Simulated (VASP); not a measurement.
# AgBr: excitons by G0W0 and the Bethe-Salpeter equation

AgBr, Fm-3m (no. 225), 2 atoms in the cell.

| Spin-orbit coupling | First bright excitation (eV) | Direct quasiparticle gap on the mesh (eV) | Direct Kohn-Sham gap on the mesh (eV) | Time (s) |
|---|---|---|---|---|
| no | 3.21 | 3.63 | 2.58 | 16 |
| yes | 3.02 | 3.44 | 2.40 | 75 |

Limits: The 4×4×4 mesh is coarse for a spectrum: peaks stand apart that a denser mesh merges, and ε at zero frequency comes out too high; bands, mesh and cutoff of the G0W0 step are small, so absolute energies aren't converged; row 1: the pairs hold 4 valence and 4 conduction bands, and what lies beyond is missing from ε; the run without spin-orbit coupling holds singlets alone, the other one triplet-like states too; the excitation given is the first strong one; on so coarse a mesh the pull between electron and hole comes out too strong, so excitations lie too far below the gap; row 2: the pairs hold 8 valence and 8 conduction bands, and what lies beyond is missing from ε.

## Input of the first row

INCAR.step1:
```
EDIFF = 1E-8 ; ENCUT = 260
ISMEAR = 0 ; KPAR = 4
LASPH = T ; LCHARG = F
LWAVE = T ; PREC = Accurate
SIGMA = 0.02
```

INCAR.step2, as INCAR.step1 but for:
```
- EDIFF = 1E-8
+ ALGO = Exact
+ EDIFF = 1E-7
+ ISTART = 1
+ LOPTICS = T
+ NBANDS = 41
+ NEDOS = 2000
+ NELM = 1
```

INCAR.step3:
```
ALGO = EVGW0 ; ENCUT = 260
ENCUTGW = 100 ; ISMEAR = 0
ISTART = 1 ; KPAR = 4
LASPH = T ; LCHARG = F
LWAVE = T ; NBANDS = 41
NBANDSGW = 25 ; NELMGW = 1
NOMEGA = 96 ; OMEGAMAX = 20
PREC = Accurate ; PRECFOCK = Fast
SIGMA = 0.02
```

INCAR.step4:
```
ALGO = BSE ; ANTIRES = 0
CSHIFT = 0.15 ; ENCUT = 260
ENCUTGW = 100 ; IBSE = 2
ISMEAR = 0 ; ISTART = 1
KPAR = 4 ; LASPH = T
LCHARG = F ; LWAVE = F
NBANDS = 41 ; NBANDSO = 4
NBANDSV = 4 ; NBSEEIG = 4
NOMEGA = 1000 ; OMEGAMAX = 25
PREC = Accurate ; PRECFOCK = Fast
SIGMA = 0.02
```

KPOINTS:
```
k-points
0
Gamma
  4 4 4
```

POSCAR:
```
AgBr
1.0
    0.0000000000      2.8701500000      2.8701500000
    2.8701500000      0.0000000000      2.8701500000
    2.8701500000      2.8701500000      0.0000000000
Ag Br
1 1
Direct
    0.0000000000      0.0000000000      0.0000000000
    0.5000000000      0.5000000000      0.5000000000
```

Commands (each step's output is kept before the next begins):
```
cat potpaw_PBE.64/Ag_GW/POTCAR potpaw_PBE.64/Br_GW/POTCAR > POTCAR
cp INCAR.step1 INCAR
mpirun -np 4 vasp_std > vasp.out
cp INCAR.step2 INCAR
mpirun -np 4 vasp_std > vasp.out
cp INCAR.step3 INCAR
mpirun -np 4 vasp_std > vasp.out
cp INCAR.step4 INCAR
mpirun -np 4 vasp_std > vasp.out
```

VASP 6.6.1 took 16 s on 4 cores (Intel Xeon 6975P-C (Granite Rapids)), a shared host.
